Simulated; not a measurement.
Clean, relaxed (100) surface of AlN, space group P6_3mc (No. 186) (top face towards +c; atoms held fixed, by place in the list: 1, 2, 3, 4, 5, 6):

```
CELL_PARAMETERS angstrom
3.10667 0.00000 0.00000
0.00000 4.97840 0.00000
0.00000 0.00000 23.27772
ATOMIC_POSITIONS crystal
Al 0.00000 0.99831 0.36516
N 0.00000 0.61669 0.36516
Al 0.50000 0.49831 0.40368
N 0.50000 0.11669 0.40368
Al 0.50000 0.99831 0.48074
N 0.50000 0.61669 0.48074
Al 0.00000 0.49635 0.51698
N 0.00000 0.11665 0.51788
Al 0.00000 0.00375 0.59893
N 0.00000 0.62230 0.59622
Al 0.50000 0.47308 0.62320
N 0.50000 0.12170 0.63148
```

All numbers below come from DFT r2SCAN, scalar-relativistic, plane waves, PAW. Plane waves to 500 eV, a k mesh through Γ of 9×6×1 on the computed 12-atom cell and Gaussian smearing (0.05 eV); no spin polarisation. A dipole correction removes the field between periodic images along c.

With the adsorbate the run is spin-polarised, so any moments that the slab's own atoms take up count into E_ads.

OH is adsorbed on the top face, one adsorbate per 15.5 Å², and relaxed from 2 starting sites (fractions of a and b). E_ads counts from the clean slab and the free adsorbate (spin-polarised where it has unpaired electrons); negative means bound. Heights count from the highest slab atom after relaxation. Δp counts per cell along +c. Bonded neighbours lie within 1.25 times the sum of covalent radii (1.35 for H) and, on that scale, within 12 % of the closest. With the adsorbate the cell is lengthened along c to keep the vacuum.

```csv
start,ends at,E_ads (eV),height (Å),shortest contact,Δp (e·Å),whole?
"top (N) at (0.50, 0.12)","(0.46, 0.64), 1 bonded neighbour (Al)",-3.43,1.60,O–Al 1.72 Å,-0.099,yes
"hollow (Al-N-Al) at (0.83, 0.37)","(0.54, 0.64), 1 bonded neighbour (Al)",-3.43,1.60,O–Al 1.72 Å,-0.099,yes
```

Among the sites tried, the lowest end comes from the top (N) at (0.50, 0.12) start; the hollow (Al-N-Al) at (0.83, 0.37) start ended within 0.02 eV of it, though not always at the same place; other sites may lie lower.

Each end is the local minimum or symmetric point that its start leads to. The slab is only 6.3 Å thick, so the energies aren't converged with thickness.

The state reached may not be the lowest one.

Wall times, where recorded: r2SCAN cell relaxation (4 atoms), 8.9 s on 2 threads; r2SCAN relaxation (4 runs, 2 to 14 atoms), 3.2 to 51 min each on 2 to 4 threads. They ran on various AMD EPYC, Arm Neoverse and Intel Xeon processors (where recorded). Launch command of the longest: `dft run input.yaml --threads 4 --pin off --max-ram 10240MiB --backend cpu --events-out ev --progress --plain --runs-dir out`. Each time covers all that its run computed. Some hosts were shared with other jobs. The program was a development build.
